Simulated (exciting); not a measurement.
## Equation of state of LaP under PBEsol

```
CELL_PARAMETERS angstrom
0.00000 3.01250 3.01250
3.01250 0.00000 3.01250
3.01250 3.01250 0.00000
ATOMIC_POSITIONS crystal
La 0.00000 0.00000 0.00000
P 0.50000 0.50000 0.50000
```

The cell was scaled at fixed shape and fractions and run with exciting, all-electron LAPW+lo, shipped species files, valence relativity iora*; PBEsol, k mesh 8 × 8 × 8 on the cell of 2 atoms, fermi-dirac occupations of 0.05 eV, no spin polarisation, no spin-orbit coupling. Energies are those that the program minimises, any entropy of the smearing included. For a metal such a mesh isn't converged to the digits shown.

```tsv
V (Å³/atom)	energy over the lowest row (meV/atom)
25.6986	10.25
26.2454	2.09
26.7921	0.00
27.3389	3.13
27.8857	11.14
28.4325	?
28.9792	39.90
```

Q: Fit the third-order Birch-Murnaghan form, give V0, B0 and B′, and predict the energy left open.

A: With y = (V0/V)^(2/3), E = E0 + (9 V0 B0/16) [(y - 1)³ B′ + (y - 1)² (6 - 4y)]. Least squares through the rows shown give V0 = 26.7321 Å³/atom, E0 = -0.08 meV, B0 = 77.51 GPa (1 eV/Å³ = 160.218 GPa) and B′ = 3.96, with a largest miss of 0.05 meV. At V = 28.4325 the form with these constants gives 23.54 meV; the run gave 23.58 meV an atom.
